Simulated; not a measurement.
A run of the program:

Contents of input.yaml:

```yaml
crystal:
  lattice:
    - [-2.1, 2.1, 4.0]
    - [2.1, -2.1, 4.0]
    - [2.1, 2.1, -4.0]
  atoms:
    - { symbol: Mo, position: [0.742, 0.742, 0.0] }
    - { symbol: Mo, position: [0.492, 0.992, 0.5] }
    - { symbol: Mo, position: [0.008, 0.508, 0.5] }
    - { symbol: Mo, position: [0.258, 0.258, 0.0] }
    - { symbol: "N", position: [0.75, 0.25, 0.5] }
    - { symbol: "N", position: [0.0, 0.0, 0.0] }
hamiltonian:
  xc: r2scan
  pseudopotentials: { kind: paw }
  hubbard: { sites: [{ species: Mo, l: d, u_eff: 3.0 }] }
kpoints:
  mp_grid: { grid: [9, 9, 9] }
scf:
  occupations: { method: fermi_dirac, width: 0.05 }
  n_extra_bands: 15
output:
  forces: true
  stress: true
  eigenvalues: true
  dos: { projected: true, de: 0.05, nscf_kmesh: { grid: [14, 14, 14] } }
  write_density: true
  write_potential: true
  elf: true
  volumetric_format: npy
```

Potentials or basis: built-in PAW.

Run with:

```bash
$ dft run input.yaml --threads 2 --pin off --max-ram 5632MiB --backend cpu --events-out ev --progress --plain --runs-dir out
```

Hardware: 2 threads of Arm Neoverse V1 (shared host).

How long does it take, and how much memory?

Wall time 56 s on 2 threads of Arm Neoverse V1, on a shared host, peak memory 1.4 GiB. Counts: scf iterations 8, plane waves 1783, k points 75, bands 48.
